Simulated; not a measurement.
The cell is YOF (P4/nmm) from a database structure; cell and atoms were relaxed with r2SCAN. The symmetry is P4/nmm (No. 129, tetragonal); conventional cell a = 3.833 Å, c = 5.450 Å, 13.35 Å³ an atom. Y has 4 O at 2.24 Å and 4 F at 2.48 Å; O has 4 Y at 2.24 Å; F has 4 Y at 2.48 Å.

```cif
data_structure
_symmetry_space_group_name_H-M 'P4/nmm:1'
_symmetry_Int_Tables_number 129
_cell_length_a 3.8331
_cell_length_b 3.8331
_cell_length_c 5.4501
_cell_angle_alpha 90.000
_cell_angle_beta 90.000
_cell_angle_gamma 90.000
_cell_volume 80.08
loop_
_atom_site_label
_atom_site_type_symbol
_atom_site_symmetry_multiplicity
_atom_site_Wyckoff_symbol
_atom_site_fract_x
_atom_site_fract_y
_atom_site_fract_z
_atom_site_occupancy
Y1 Y 2 c 0.50000 0.00000 0.71133 1
O1 O 2 b 0.00000 0.00000 0.50000 1
F1 F 2 a 0.50000 0.50000 0.00000 1
```

The questions ask for values computed with an electronic-structure code on this geometry. No magnetic order and no zero-point or thermal motion.

Given (6×6×6 mesh): With PBE the valence top lies at A–Z (0.50 of the way from A) and the conduction bottom at Γ, 5.12 eV higher; the smallest vertical gap, at Γ, is 5.36 eV.

Task: Estimate the gap with PBE+SOC on 6×6×6.

Result: With PBE+SOC the valence top lies at A–Z (0.51 of the way from A) and the conduction bottom at Γ, 5.11 eV higher; the smallest vertical gap, at Γ, is 5.34 eV. The gap differs by -0.01 eV from PBE's.

Task: Estimate the gap with r2SCAN on 6×6×6.

Result: r2SCAN gives an indirect gap of 5.59 eV, from A–Z (0.51 of the way from A) to Γ; the least direct gap is 5.84 eV at Γ. The gap differs by +0.47 eV from PBE's.

Task: Order these levels by the gap that they give, smallest first.
A. r2SCAN
B. HSE06
C. PBE0
D. PBE

Result: D (5.12 eV), A (5.59 eV), B (6.64 eV), C (7.36 eV).

Only the levels marked +SOC include spin-orbit coupling.

Where an edge lies off the special points, it is a point of the mesh or the k point where a search put PBE's edge or least direct gap, reused for the other functionals, whose own edges may lie a little apart; PBE's own value is read along its path and can be a few hundredths of an eV high.

The meshes of the hybrids are coarse, so their gaps aren't converged to the digits shown.

Run times: 7 timed runs behind this (inputs of 6 atoms) took 1.7 to 33 s of wall time each (median 6.3 s), on 4 threads of AMD EPYC 9R45 (Zen 5). Among them: PBE band structure, 1.7 s; r2SCAN single point, 2.6 s; PBE relaxation, 5.9 s; r2SCAN relaxation, 9.9 s; PBE0 single point, 31 s; HSE06 single point, 33 s. Launch command: `dft run input.yaml --threads 4 --pin off --max-ram 6451MiB --backend cpu --events-out ev --progress --plain --runs-dir out`. The times give a sense of scale, and aren't a controlled comparison. The hosts were shared, and the program was a development build.
